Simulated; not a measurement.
# In2Pt (Damiaoite) (Fm-3m): settings compared

One crystal, In2Pt (Damiaoite), is run at these levels: PBEsol, RPBE, revPBE; tasks: relaxation of cell and atoms.

Program: an electronic-structure code. These are calculated values, not measurements. Logs are shortened: lines on timing, memory, paths and dates and some standing lists are left out, and cuts for length are marked.

## 1. The crystal as given

It takes space group Fm-3m (No. 225, cubic). Conventional cell: a = 6.364 Å, b = 6.364 Å, c = 6.364 Å, α = 90.00°, β = 90.00°, γ = 90.00°. Around Pt (site symmetry m-3m) lie 8 In at 2.76 Å. Around In (site symmetry -43m) lie 4 Pt at 2.76 Å.

## 2. Relaxation of cell and atoms, PBEsol

Input file input.yaml:

```yaml
crystal:
  lattice:
    - [0.0, 3.182, 3.182]
    - [3.182, 0.0, 3.182]
    - [3.182, 3.182, 0.0]
  atoms:
    - { symbol: Pt, position: [0.0, 0.0, 0.0] }
    - { symbol: In, position: [0.75, 0.75, 0.75] }
    - { symbol: In, position: [0.25, 0.25, 0.25] }
hamiltonian:
  xc: pbesol
  pseudopotentials: { kind: paw }
kpoints:
  mp_grid: { grid: [7, 7, 7] }
scf:
  occupations: { method: fermi_dirac, width: 0.05 }
output:
  forces: true
  stress: true
  eigenvalues: true
  write_density: true
  write_potential: true
  elf: true
  volumetric_format: npy
relax:
  f_tol: 0.01
  max_steps: 40
  cell: { stress_tol: 0.05 }
```

Potentials or basis: built-in PAW.

Started as:

```console
dft run input.yaml --threads 2 --pin off --max-ram 5632MiB --backend cpu --events-out ev --progress --plain --runs-dir out
```

Output:

```text
Warning: RAYON_NUM_THREADS=2 ignored (pool sized by the plan → 2); use --threads N
Engine: dft, aarch64-unknown-linux-gnu
Pseudopotentials: kind: paw
Pseudopotential: Pt, paw, valence charge 18, recommended cutoff 420 eV (normal), Pt.paw
Pseudopotential: In, paw, valence charge 13, recommended cutoff 420 eV (normal), In.paw
Functional definition: PBEsol
  exchange = pbesol_x
  correlation = pbesol_c
Crystal: 3 atoms, lattice volume = 64.436 Å³
Basis set: ecut = 420 eV, 1243 PW (Γ), exchange–correlation on 64×64×64 points (8 copies of the dense FFT grid, shifted against one another)
Bands: 27, of which v1, the nominal top of the filled ones, is band 22 counted from 1 (21 counted from 0)
Symmetry: 48 space group operations
Space group: Fm-3m (ITA 225), of the structure as read, at distance tolerance 4.0e-5 Å
k-points: 20 of 343
Non-local potential: Pt, projectors of the file, l = 0: 3, l = 1: 2, l = 2: 2, l = 3: 1
Non-local potential: In, projectors of the file, l = 0: 2, l = 1: 2, l = 2: 2, l = 3: 2
PAW form: soft (Blöchl's): semilocal exchange-correlation on the pseudo side does not see the compensation charge
PAW frozen core: Pt, regenerated for the run's functional, and the local potential with it (the file was generated under x = pbe(κ = 0.804, μ = 0.2195149727645171), c = pbe(β = 0.06672455060314922))
PAW frozen core: In, regenerated for the run's functional, and the local potential with it (the file was generated under x = pbe(κ = 0.804, μ = 0.2195149727645171), c = pbe(β = 0.06672455060314922))
PAW one-centre angular grid: Pt, 590 points (default); XC on 64 Gauss nodes
PAW one-centre angular grid: In, 590 points (default); XC on 64 Gauss nodes
Initial density: superposition of atomic densities (neutral atoms: chi_scale 0, normalization atom), corrected by the library's trained network
Initial wavefunctions: pseudopotential atomic-orbital guess
Functional: x = pbesol(κ = 0.804, μ = 0.12345679012345678), c = pbesol(β = 0.046)
SCF iter   1: F=—  HF=-23436.076927 eV  |F-HF|=—  |Δ(HF+E_count)|=         —  Δρ=5.16e-3  dr2=1.73e-2  ethr=1.77e-3  ⟨swp⟩=6.2  Hψ=2251  notcnv=0
preconditioner: auto → LDOS  [insulator: Δε(μ)=0.154 eV  Ē_g=14.001 eV  σ=0.050 eV  W_gap=0.61  n_scr=14 (ndim 8)  ℏωp=27.8 eV  f_vac=0.035  D(μ)=1.63/eV (n_scr^D=14)  ε∞_Penn≈4.9  β→1.0]
SCF iter   2: F=—  HF=-23436.074893 eV  |F-HF|=—  |Δ(HF+E_count)|=   2.03e-3  Δρ=3.60e-3  dr2=5.97e-3  ethr=3.93e-5  ⟨swp⟩=2.0  Hψ=1150  notcnv=0  defer=10
SCF iter   3: F=—  HF=-23436.072305 eV  |F-HF|=—  |Δ(HF+E_count)|=   2.59e-3  Δρ=4.17e-4  dr2=8.55e-5  ethr=1.36e-5  ⟨swp⟩=2.0  Hψ=934  notcnv=0  defer=10
SCF iter   4: F=—  HF=-23436.072297 eV  |F-HF|=—  |Δ(HF+E_count)|=   7.64e-6  Δρ=9.36e-5  dr2=8.07e-6  ethr=1.94e-7  ⟨swp⟩=2.0  Hψ=733  notcnv=0  defer=10
SCF iter   5: F=—  HF=-23436.072296 eV  |F-HF|=—  |Δ(HF+E_count)|=   1.48e-6  Δρ=1.97e-5  dr2=1.44e-7  ethr=1.83e-8  ⟨swp⟩=2.0  Hψ=661  notcnv=0  defer=10
SCF iter   6: F=-23436.072296 eV  HF=-23436.072296 eV  |F-HF|=1.50e-9  |Δ(HF+E_count)|=   1.54e-8  Δρ=2.67e-6  dr2=1.90e-9  ethr=2.27e-10  ⟨swp⟩=9.9  Hψ=3622  notcnv=0
SCF 1 converged in 6 iterations: F = -23436.072296 eV  dr2 = 1.90e-9
relax step   1: F+E_penalty+E_count = -23436.07229595 eV  Δ(F+E_penalty+E_count) = +0.000e0 eV  max|allowed force component| = 1.079e-17 eV/Å  Δτ_max = 0.0000 Å  P = +0.463 GPa  Ω = 64.436 Å³  (6 SCF iters, dr2 threshold 1.00e-7 eV, accepted)
Crystal: 3 atoms, lattice volume = 65.130 Å³
Initial density: handed on by an earlier stage of this run
Initial wavefunctions: those handed on with the density
iter 1 solved again at ethr=1.48e-6 eV; its pass at ethr=3.10e-3 eV (dr2=6.51e-4 eV) is discarded
SCF iter   1: F=—  HF=-23436.071629 eV  |F-HF|=—  |Δ(HF+E_count)|=         —  Δρ=8.50e-4  dr2=7.08e-4  ethr=1.48e-6  ⟨swp⟩=1.8  Hψ=2678  notcnv=0
preconditioner: auto → LDOS  [insulator: Δε(μ)=0.172 eV  Ē_g=13.984 eV  σ=0.050 eV  W_gap=0.65  n_scr=14 (ndim 8)  ℏωp=27.6 eV  f_vac=0.035  D(μ)=1.55/eV (n_scr^D=14)  ε∞_Penn≈4.9  β→1.0]
SCF iter   2: F=—  HF=-23436.071522 eV  |F-HF|=—  |Δ(HF+E_count)|=   1.08e-4  Δρ=4.24e-4  dr2=1.05e-4  ethr=1.48e-6  ⟨swp⟩=2.0  Hψ=669  notcnv=0
SCF iter   3: F=—  HF=-23436.071501 eV  |F-HF|=—  |Δ(HF+E_count)|=   2.05e-5  Δρ=8.87e-5  dr2=6.22e-6  ethr=2.40e-7  ⟨swp⟩=2.0  Hψ=949  notcnv=0
SCF iter   4: F=-23436.071500 eV  HF=-23436.071500 eV  |F-HF|=4.63e-8  |Δ(HF+E_count)|=   1.14e-6  Δρ=1.25e-5  dr2=1.37e-7  ethr=6.82e-10  ⟨swp⟩=7.1  Hψ=3555  notcnv=0
SCF 2 converged in 4 iterations: F = -23436.071500 eV  dr2 = 1.37e-7
relax step   2: F+E_penalty+E_count = -23436.07149999 eV  Δ(F+E_penalty+E_count) = +7.960e-4 eV  max|allowed force component| = 8.866e-17 eV/Å  Δτ_max = 0.0000 Å  P = -0.695 GPa  Ω = 65.130 Å³  energy of the carried Pulay correction = -2.651e-4 eV  (4 SCF iters, dr2 threshold 3.00e-7 eV, rejected (line search))
Crystal: 3 atoms, lattice volume = 64.712 Å³
iter 1 solved again at ethr=4.89e-7 eV; its pass at ethr=3.10e-3 eV (dr2=2.15e-4 eV) is discarded
SCF iter   1: F=—  HF=-23436.072622 eV  |F-HF|=—  |Δ(HF+E_count)|=         —  Δρ=5.06e-4  dr2=2.47e-4  ethr=4.89e-7  ⟨swp⟩=2.0  Hψ=2654  notcnv=0
preconditioner: auto → LDOS  [insulator: Δε(μ)=0.164 eV  Ē_g=14.021 eV  σ=0.050 eV  W_gap=0.63  n_scr=14 (ndim 8)  ℏωp=27.7 eV  f_vac=0.035  D(μ)=1.58/eV (n_scr^D=14)  ε∞_Penn≈4.9  β→1.0]
SCF iter   2: F=—  HF=-23436.072587 eV  |F-HF|=—  |Δ(HF+E_count)|=   3.54e-5  Δρ=2.47e-4  dr2=3.39e-5  ethr=4.89e-7  ⟨swp⟩=2.0  Hψ=675  notcnv=0
SCF iter   3: F=—  HF=-23436.072583 eV  |F-HF|=—  |Δ(HF+E_count)|=   3.56e-6  Δρ=5.32e-5  dr2=2.21e-6  ethr=7.71e-8  ⟨swp⟩=2.0  Hψ=952  notcnv=0
SCF iter   4: F=—  HF=-23436.072581 eV  |F-HF|=—  |Δ(HF+E_count)|=   2.15e-6  Δρ=8.28e-6  dr2=6.05e-8  ethr=5.03e-9  ⟨swp⟩=2.0  Hψ=641  notcnv=0
SCF iter   5: F=—  HF=-23436.072581 eV  |F-HF|=—  |Δ(HF+E_count)|=   1.16e-9  Δρ=2.79e-6  dr2=3.66e-9  ethr=1.37e-10  ⟨swp⟩=2.1  Hψ=876  notcnv=0
SCF iter   6: F=—  HF=-23436.072581 eV  |F-HF|=—  |Δ(HF+E_count)|=   1.13e-9  Δρ=5.05e-7  dr2=2.21e-10  ethr=8.31e-12  ⟨swp⟩=2.0  Hψ=784  notcnv=0
SCF iter   7: F=-23436.072581 eV  HF=-23436.072581 eV  |F-HF|=0.00e0  |Δ(HF+E_count)|=  2.55e-11  Δρ=7.70e-8  dr2=4.74e-12  ethr=1.00e-12  ⟨swp⟩=6.0  Hψ=2430  notcnv=0
SCF 3 converged in 7 iterations: F = -23436.072581 eV  dr2 = 4.74e-12
relax step   3: F+E_penalty+E_count = -23436.07258124 eV  Δ(F+E_penalty+E_count) = -2.853e-4 eV  max|allowed force component| = 1.079e-16 eV/Å  Δτ_max = 0.0000 Å  P = -0.006 GPa  Ω = 64.712 Å³  energy of the carried Pulay correction = -1.056e-4 eV  (7 SCF iters, accepted)
Initial wavefunctions: pseudopotential atomic-orbital guess (no wavefunctions were taken with the density)
iter 1 solved again at ethr=9.22e-9 eV; its pass at ethr=3.10e-3 eV (dr2=4.06e-6 eV) is discarded
SCF iter   1: F=—  HF=-23436.072693 eV  |F-HF|=—  |Δ(HF+E_count)|=         —  Δρ=9.66e-6  dr2=1.11e-8  ethr=9.22e-9  ⟨swp⟩=4.0  Hψ=3926  notcnv=0
SCF iter   2: F=—  HF=-23436.072693 eV  |F-HF|=—  |Δ(HF+E_count)|=   3.32e-7  Δρ=3.40e-6  dr2=4.96e-9  ethr=2.52e-11  ⟨swp⟩=2.0  Hψ=974  notcnv=0
SCF iter   3: F=—  HF=-23436.072693 eV  |F-HF|=—  |Δ(HF+E_count)|=   2.23e-9  Δρ=8.20e-7  dr2=2.54e-10  ethr=1.13e-11  ⟨swp⟩=2.0  Hψ=893  notcnv=0
SCF iter   4: F=-23436.072693 eV  HF=-23436.072693 eV  |F-HF|=1.09e-11  |Δ(HF+E_count)|=  1.06e-10  Δρ=1.23e-7  dr2=6.73e-12  ethr=1.00e-12  ⟨swp⟩=5.1  Hψ=2711  notcnv=0
SCF 4 converged in 4 iterations: F = -23436.072693 eV  dr2 = 6.73e-12
relax step   4: F+E_penalty+E_count = -23436.07269288 eV  Δ(F+E_penalty+E_count) = -1.116e-4 eV  max|allowed force component| = 8.635e-17 eV/Å  Δτ_max = 0.0000 Å  P = -0.007 GPa  Ω = 64.712 Å³  stress off target by 7.21e-3 GPa  SCF on the basis re-selected at this cell (its energy is not comparable with the rows above)  (4 SCF iters)
basis re-selected at this cell: Δ(F+E_penalty+E_count) = -1.116e-4 eV, ΔP = -0.001 GPa vs the last step (what re-selecting the basis moved, of the pressure what is left beyond the Pulay correction that the steps carried, after the strain that the cell walked since its last selection, with what the two solves' SCF thresholds leave and, on support functions, any second-order correction that the steps lacked; it is no measure of the basis error at this ecutwfc). This SCF's stress stands 7.21e-3 GPa from its target on what of the cell is left free (relax.cell.stress_tol is 5.00e-2 GPa) and its largest allowed force component is 8.64e-17 eV/Å (relax.f_tol is 1.00e-2 eV/Å): within both
SCF converged after 4 iterations
Free energy (F): -23436.072693 eV
Harris-Foulkes:  -23436.072693 eV  (|F-HF|=1.09e-11)
Internal energy: -23436.059690 eV  (E = F + TS)
E sigma→0 (E₀):  -23436.066191 eV
Entropy (-TS):   -0.013003 eV (-4.334 meV/atom)
Fermi energy:    13.355090 eV
--- Per-component energies (eV) ---
  E_band       = -270.916081
  E_kinetic    = 1128.297550
  E_local      = -4338.835952  (includes V_loc(G=0)·N_el)
  E_nonlocal   = 939.537601
  E_hartree    = 1701.907505
  E_xc         = -688.732353
  E_vxc        = -504.208534  (∫ρ·V_xc dr)
  E_paw        = -17485.966070  (= ΣΔE_a)
  E_vpaw       = -899.522161  (= ΣTr[D̂ρ^β])
  E_aug_tail   = 0.000227  (compensation charges beyond the density's cutoff)
  E_ewald      = -4693.026983
  E_core_change = 0.758786  (= ΣΔE_core)
  E_smearing   = -0.013003  (= −TS)
  E_closure    = -0.000000  (closes the sum)
  Σ components = -23436.072693   (vs F -23436.072693, Δ=0.00e0)
--- Forces (eV/Å), atoms counted from 1 ---
  atom   1  Pt    -0.00000000    -0.00000000     0.00000000
  atom   2  In     0.00000000     0.00000000    -0.00000000
  atom   3  In    -0.00000000     0.00000000    -0.00000000
  max |Σ_I F_I| component: 4.63e-17 eV/Å
--- Stress (GPa, compression-positive) ---
       -0.007205       0.000000       0.000000
        0.000000      -0.007205       0.000000
        0.000000       0.000000      -0.007205
  P = ⅓ Tr σ = -0.0072 GPa (-0.072 kbar)
--- Band table (eV; the first three rows and the last of 20) ---
  k-point 0: bands = ["-84.9935", "-39.2012", "-39.2012", "-39.2012", "-1.3041", "-1.3041", "-1.1163", "-1.1163", "-1.1163", "-0.7912", "-0.7912", "-0.7912", "-0.5562", "-0.5562", "3.4266", "9.1410", "9.1410", "9.1410", "10.5219", "10.5219", "14.3688", "17.8002", "17.8002", "17.8002", "18.1093", "18.1093", "18.1093"]
  k-point 1: bands = ["-84.9934", "-39.2014", "-39.2012", "-39.2012", "-1.2684", "-1.2684", "-1.1170", "-1.0997", "-1.0997", "-0.8059", "-0.8059", "-0.7979", "-0.5963", "-0.5963", "3.6861", "8.8304", "9.2407", "9.2407", "10.4749", "10.4749", "14.1562", "15.6770", "16.7269", "16.7269", "18.5137", "18.6706", "18.6706"]
  k-point 2: bands = ["-84.9934", "-39.2016", "-39.2013", "-39.2013", "-1.1687", "-1.1687", "-1.0979", "-1.0532", "-1.0532", "-0.8483", "-0.8483", "-0.8364", "-0.7054", "-0.7054", "4.4334", "8.1512", "9.4442", "9.4442", "10.4278", "10.4278", "12.0791", "15.6402", "15.6402", "15.9050", "17.6819", "18.4307", "18.4307"]
  k-point 19: bands = ["-84.9934", "-39.2017", "-39.2016", "-39.2013", "-1.1315", "-1.1256", "-1.1124", "-1.0299", "-0.9416", "-0.9308", "-0.8920", "-0.8255", "-0.7898", "-0.7392", "7.2313", "7.5233", "8.7179", "9.3585", "10.2247", "10.4154", "10.8711", "11.1401", "12.5949", "17.0312", "18.9191", "19.5334", "20.6207"]
--- Relaxed structure (3 steps of the walk, 2 accepted, 1 SCFs on fresh bases) ---
  F+E_penalty+E_count = -23436.07269288 eV   max|allowed force component| = 8.635e-17 eV/Å   (the final SCF, on the basis selected at the relaxed cell)
  cell:  # Å, volume = 64.7118 Å³
    - [-3.0572232197373543e-34, 3.1865287768499697, 3.1865287768499697]
    - [3.1865287768499697, -2.547686016447794e-35, 3.1865287768499697]
    - [3.1865287768499697, 3.1865287768499697, -3.3119918213821335e-34]
  atoms:
    - { symbol: Pt, position: [8.406356695593419e-37, -8.406356695593419e-37, 2.5219070086780262e-36] }
    - { symbol: In, position: [0.7499999999999999, 0.7499999999999999, 0.7499999999999999] }
    - { symbol: In, position: [0.25, 0.25, 0.25] }
```

It took 5.5 s on 2 threads of Arm Neoverse V1, shared host; peak memory 0.37 GiB.

Results:

```
Free energy                            : -23436.0727 eV
Relaxed volume                         : 21.57 Å³/atom
Relaxed cell                           : a = 4.506 Å, b = 4.506 Å, c = 4.506 Å, α = 60.00°, β = 60.00°, γ = 60.00°
Space group after relaxing (to 0.05 Å) : Fm-3m (No. 225)
Energy gained by relaxing              : 0.1 meV/atom
Ionic steps                            : 3
Pressure after relaxing                : 0.0 GPa
Band gap on the k mesh                 : none (metal or under the smearing width)
```

Step by step:
```
step  energy change (eV)  largest force (eV/Å)  volume (Å³)
   1              0.0000                0.0000        64.44
   2             -0.0003                0.0000        64.71
   3             -0.0004                0.0000        64.71
```

Final structure:
```
Pt In
1.0
     0.00000    3.18653    3.18653
     3.18653    0.00000    3.18653
     3.18653    3.18653    0.00000
Pt In
1 2
Direct
  0.00000 0.00000 0.00000
  0.75000 0.75000 0.75000
  0.25000 0.25000 0.25000
```

Levels at points of the mesh, in eV from the Fermi level:
| k point | band 18 | band 19 | band 20 | band 21 | band 22 | band 23 | band 24 | band 25 | band 26 | band 27 |
| --- | --- | --- | --- | --- | --- | --- | --- | --- | --- | --- |
| (0.00, 0.00, 0.00) | -4.21 | -2.83 | -2.83 | 1.01 | 4.45 | 4.45 | 4.45 | 4.75 | 4.75 | 4.75 |

Caveat: the plane-wave basis is chosen anew once the cell has moved, so the energies of steps on either side of that aren't comparable; the PAW data sets come from PBE, with cores solved anew for the run's functional, which leaves a small shift of forces and pressure. Zero-point motion and thermal expansion aren't in these numbers.

(Part 1 of 2 ends here.)
